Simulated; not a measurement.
Crystal: TiPd.

```
CELL_PARAMETERS angstrom
3.18000 0.00000 0.00000
0.00000 3.18000 0.00000
0.00000 0.00000 3.18000
ATOMIC_POSITIONS crystal
Pd 0.00000 0.00000 0.00000
Ti 0.50000 0.50000 0.50000
```

| Property | Result |
| --- | --- |
| Program | unnamed code |
| Task | relaxation of cell and atoms |
| Functional | HF |
| Potentials or basis | built-in PAW |
| Cutoff | 420 eV (not typed: the program's choice for these potentials) |
| k mesh | 4 × 4 × 4 |
| Occupations | fermi-dirac, width 0.05 eV |
| Spin | no spin polarisation |

At the start: volume 16.08 Å³/atom.

Task: How do energy, volume and symmetry change on relaxing?

Result: It ends after 6 steps and the volume is 16.45 Å³/atom (+2.3 %); space group Pm-3m (No. 221, to 0.05 Å).

The path:
| step | energy change (eV) | largest force (eV/Å) | volume (Å³) |
| --- | --- | --- | --- |
| 1 | 0.0000 | 0.0000 | 32.16 |
| 2 | -0.0038 | 0.0000 | 32.94 |
| 3 | -0.0041 | 0.0000 | 32.90 |
| 4 | -0.0095 | 0.0000 | 32.90 |
| 5 | -0.0096 | 0.0000 | 32.89 |
| 6 | -0.0096 | 0.0000 | 32.89 |

Final structure:
```cif
data_structure
_symmetry_space_group_name_H-M 'P 1'
_symmetry_Int_Tables_number 1
_cell_length_a 3.2040
_cell_length_b 3.2040
_cell_length_c 3.2040
_cell_angle_alpha 90.000
_cell_angle_beta 90.000
_cell_angle_gamma 90.000
_cell_volume 32.89
loop_
_atom_site_label
_atom_site_type_symbol
_atom_site_fract_x
_atom_site_fract_y
_atom_site_fract_z
_atom_site_occupancy
Pd1 Pd 0.00000 0.00000 0.00000 1
Ti1 Ti 0.50000 0.50000 0.50000 1
```

Caveat: the k mesh is coarse (spacing up to 0.49 Å⁻¹), so the values aren't converged, least of all with exact exchange; the plane-wave basis is chosen anew once the cell has moved, so the energies of steps on either side of that aren't comparable; the pressure holds a Pulay correction of +1.1 GPa for the finite cutoff; the PAW data sets come from PBE, with cores solved anew for the run's functional, which leaves a small shift of forces and pressure.

Cost: the HF cell relaxation behind this (2 atoms in its input) took 30 s on 2 threads of AMD EPYC 9R45 (Zen 5), with a peak memory of 0.78 GiB. The command was `dft run input.yaml --threads 2 --pin off --max-ram 5632MiB --backend cpu --events-out ev --progress --plain --runs-dir out`. The host was shared, so the time is rough. The program was a development build.
